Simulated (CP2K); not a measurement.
ZrRu under changes of volume

One of the cells (17.212 Å³/atom); the others are scaled copies at fixed shape and fractional positions:

```
Ru Zr
1.0
     3.25300    0.00000    0.00000
     0.00000    3.25300    0.00000
     0.00000    0.00000    3.25300
Ru Zr
1 1
Direct
  0.00000 0.00000 0.00000
  0.50000 0.50000 0.50000
```

- Program: CP2K 2026.2
- Functional: PBE
- Potentials or basis: POTENTIAL_UZH Ru GTH-PBE-q16, Zr GTH-PBE-q12; TZVP-MOLOPT-PBE-GTH basis
- Density cutoff: 6123 eV
- k mesh: 8 × 8 × 8
- Occupations: fermi-dirac, width 0.05 eV
- Spin: no spin polarisation

```csv
volume (Å³/atom),energy over the lowest point (meV/atom),pressure (GPa)
16.179,?,?
16.523,42.10,13.2
16.867,18.87,8.6
17.212,5.15,4.4
17.556,0.00,0.6
17.900,2.58,-2.8
18.244,12.12,-5.9
```

Question: What does the run at 16.179 Å³/atom give?

Answer: Energy over the lowest point 75.87 meV/atom; pressure 18.4 GPa.

Worked out: A Birch-Murnaghan fit of order 3 (a polynomial in V^(-2/3)) to the other rows has its minimum at 17.61 Å³/atom with B0 = V·E''(V) = 181 GPa and B' = 4.3. It gives 75.87 meV/atom at 16.179 Å³/atom, against the run's 75.87, and -dE/dV = 18.4 GPa, against 18.4.

Energies are extrapolated to zero smearing.

Caveats: the basis of atomic orbitals isn't converged, which shifts pressures, moduli and gaps.

Timing: 7 timed runs behind this (PBE single point; inputs of 2 atoms) needed 50 to 90 s of wall time each (median 73 s), on one thread of Intel Xeon Platinum 8488C (Sapphire Rapids). Launch command: `OMP_NUM_THREADS=1 cp2k.psmp -i zrru_eos.inp -o zrru_eos.out`. The hosts were shared, so the times are rough.
